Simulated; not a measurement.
**CrB2 (P6/mmm): how the settings move a single-point run**

How sensitive is a single-point run of CrB2 (P6/mmm) to its settings? A reference run comes first, then two runs with altered input.

Program: an electronic-structure code. Level of theory: reference: DFT PBE, scalar-relativistic, plane waves, PAW. These are calculated values, not measurements.

1 further run of the same task is left out (set aside as unsound or not needed). Runs told in other sessions of the task aren't counted.

## 1. The structure to begin with

It takes space group P6/mmm (No. 191, hexagonal). The conventional cell has a = 2.970 Å, b = 2.970 Å, c = 3.070 Å, α = 90.00°, β = 90.00°, γ = 120.00°. Around Cr (site symmetry 6/mmm) lie 12 B at 2.30 Å. B (site symmetry -6m2) is surrounded by 3 B at 1.71 Å and 6 Cr at 2.30 Å.

Coordinates:

```xyz
3
Lattice="2.9700 0.0000 0.0000 -1.4850 2.5721 0.0000 0.0000 0.0000 3.0700" Properties=species:S:1:pos:R:3 pbc="T T T"
Cr    0.0000    0.0000    0.0000
B     0.0000    1.7147    1.5350
B     1.4850    0.8574    1.5350
```

## 2. Baseline

Contents of input.yaml:

```yaml
crystal:
  lattice:
    - [2.9700002728, 0.0, 0.0]
    - [-1.4850001364, 2.5720956855, 0.0]
    - [0.0, 0.0, 3.0699982452]
  atoms:
    - { symbol: Cr, position: [0.0, 0.0, 0.0], spin: 2.0 }
    - { symbol: B, position: [0.3333333333, 0.6666666667, 0.5] }
    - { symbol: B, position: [0.6666666667, 0.3333333333, 0.5] }
basis:
  ecutwfc: 420
  ecutrho_ratio: 4
kpoints:
  mp_grid: { grid: [14, 14, 12] }
hamiltonian:
  xc: pbe
scf:
  occupations: { method: gaussian, width: 0.05 }
output:
  forces: true
  stress: true
  eigenvalues: true
  populations: true
magnetization:
  spin_polarized: true
```

Command:

```sh
$ dft run input.yaml --threads 4 --pin off --max-ram 9216MiB --backend cpu --events-out ev --progress --plain --runs-dir out
```

## 3. Changed: accuracy low

Contents of input.yaml:

```yaml
crystal:
  lattice:
    - [2.970000272805, 0.0, 0.0]
    - [-1.485000136402, 2.572095685496, 0.0]
    - [0.0, 0.0, 3.0699982452]
  atoms:
    - { symbol: Cr, position: [0.0, 0.0, 0.0], spin: 2.0 }
    - { symbol: B, position: [0.3333333333333, 0.6666666666667, 0.5] }
    - { symbol: B, position: [0.6666666666667, 0.3333333333333, 0.5] }
basis:
  ecutwfc: 420
  ecutrho_ratio: 4
kpoints:
  mp_grid: { grid: [14, 14, 12] }
hamiltonian:
  xc: pbe
scf:
  occupations: { method: gaussian, width: 0.05 }
output:
  forces: true
  stress: true
  write_density: true
  write_potential: true
  elf: true
  volumetric_format: npy
magnetization:
  spin_polarized: true
accuracy: low
```

## 4. Changing settings: symmetry.detect false, ecutwfc 25.7 Ry

Contents of input.yaml:

```yaml
crystal:
  lattice:
    - [2.970000272805, 0.0, 0.0]
    - [-1.485000136402, 2.572095685496, 0.0]
    - [0.0, 0.0, 3.0699982452]
  atoms:
    - { symbol: Cr, position: [0.0, 0.0, 0.0], spin: 2.0 }
    - { symbol: B, position: [0.3333333333333, 0.6666666666667, 0.5] }
    - { symbol: B, position: [0.6666666666667, 0.3333333333333, 0.5] }
  symmetry: { detect: false }
basis:
  ecutwfc: "25.7 Ry"
  ecutrho_ratio: 4
kpoints:
  mp_grid: { grid: [14, 14, 12] }
hamiltonian:
  xc: pbe
scf:
  occupations: { method: gaussian, width: 0.05 }
output:
  forces: true
  stress: true
  write_density: true
  write_potential: true
  elf: true
  volumetric_format: npy
magnetization:
  spin_polarized: true
```

Before running it: what results should come out? Wanted: for each run, ending; energy change; pressure; gap; abs. moment; force.

The runs gave:

| run | ending | energy change | pressure (GPa) | gap (eV) | abs. moment (μB) | force (eV/Å) | cycles | time |
| --- | --- | --- | --- | --- | --- | --- | --- | --- |
| reference | converged | 0 | -4.7 | 0.00 | 1.29 | 0.00 | 13 | 1.6 s |
| 1: accuracy low | converged | 0.0 meV/atom | -4.7 | 0.00 | 1.29 | 0.00 | 13 | 1.7 s |
| 2: symmetry.detect false, ecutwfc 25.7 Ry | converged | +14.7 meV/atom | -4.6 | 0.00 | 1.27 | 0.00 | 12 | 13 s |

Times don't compare one to one where runs were asked for different outputs or read a saved state (see the inputs); cycles may leave out searches for a lower state.

Residual by cycle in the longest SCF loop of each run; runs are numbered as in the table. The quantity is the density residual dr2, in eV.

| cycle | reference | run 1 | run 2 |
| --- | --- | --- | --- |
| 1 | 22.4 | 22.4 | 22.4 |
| 2 | 5.72 | 5.72 | 5.67 |
| 3 | 0.204 | 0.204 | 0.208 |
| 4 | 0.253 | 0.253 | 0.228 |
| 5 | 0.0123 | 0.0123 | 0.0106 |
| 6 | 9.8e-4 | 9.8e-4 | 6.0e-4 |
| 8 | 8.9e-6 | 8.9e-6 | 2.7e-5 |
| 9 | 1.3e-5 | 1.3e-5 | 5.6e-6 |
| 10 | 4.9e-7 | 4.9e-7 | 1.7e-7 |
| 11 | 1.2e-7 | 1.2e-7 | 2.4e-8 |
| 12 | 3.1e-8 | 3.1e-8 | 7.9e-9 |
| 13 | 2.0e-10 | 2.0e-10 | - |

**Reading.** Of the converged runs whose energies compare with the reference's, «symmetry.detect false, ecutwfc 25.7 Ry» moves the energy most (+14.7 meV/atom) and «accuracy low» least (0.0 meV/atom). Run 2 ran under the cutoff that the potentials recommend, as the log warns, so basis error is mixed into its values. Of the variants the dearest is «symmetry.detect false, ecutwfc 25.7 Ry» (13 s), the cheapest «accuracy low» (1.7 s), on a shared host.

Time and hardware: 3 timed runs behind this (inputs of 3 atoms) took 1.6 to 13 s of wall time each, on 4 threads of AMD EPYC 9R45 (Zen 5). For example: PBE single point, 1.6 s. The machines were shared with other jobs. The program was a development build.
